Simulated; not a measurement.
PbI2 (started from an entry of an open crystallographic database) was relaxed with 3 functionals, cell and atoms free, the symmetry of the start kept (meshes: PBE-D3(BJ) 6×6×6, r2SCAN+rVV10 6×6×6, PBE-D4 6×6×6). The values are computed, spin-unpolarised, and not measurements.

The PBE-D4 result:
```
CELL_PARAMETERS angstrom
2.27332 1.31250 7.03328
-2.27332 1.31250 7.03328
0.00000 -2.62501 7.03328
ATOMIC_POSITIONS crystal
Pb 0.00000 0.00000 0.00000
I 0.24351 0.24351 0.24351
I 0.75649 0.75649 0.75649
```

The symmetry is R-3m (No. 166, trigonal); conventional cell a = 4.547 Å, c = 21.100 Å, 41.97 Å³ an atom. Around Pb lie 6 I at 3.24 Å; around I lie 3 Pb at 3.24 Å.

Q: Order the functionals by the relaxed volume, smallest first.
A. PBE-D3(BJ)
B. r2SCAN+rVV10
C. PBE-D4

A: C (41.97 Å³/atom), A (42.24 Å³/atom), B (42.56 Å³/atom).

Q: How does the cell change with r2SCAN+rVV10?

A: a = 4.564 Å, c = 21.236 Å; the volume differs by +1.4 % from PBE-D4's. Pb is surrounded by 6 I at 3.24 Å; I is surrounded by 3 Pb at 3.24 Å.

Q: How does the cell change with PBE-D3(BJ)?

A: a = 4.556 Å, c = 21.145 Å; the volume differs by +0.6 % from PBE-D4's. Pb has 6 I at 3.24 Å; I has 3 Pb at 3.24 Å.

Wall-clock times with 3 atoms in the input: PBE band structure, 3.5 s; PBE-D4 relaxation, 8.1 s; PBE-D3(BJ) relaxation, 10 s; r2SCAN+rVV10 relaxation, 31 s. They ran on 2 threads (processor not recorded). Each time covers all that its run computed. The program was a development build.
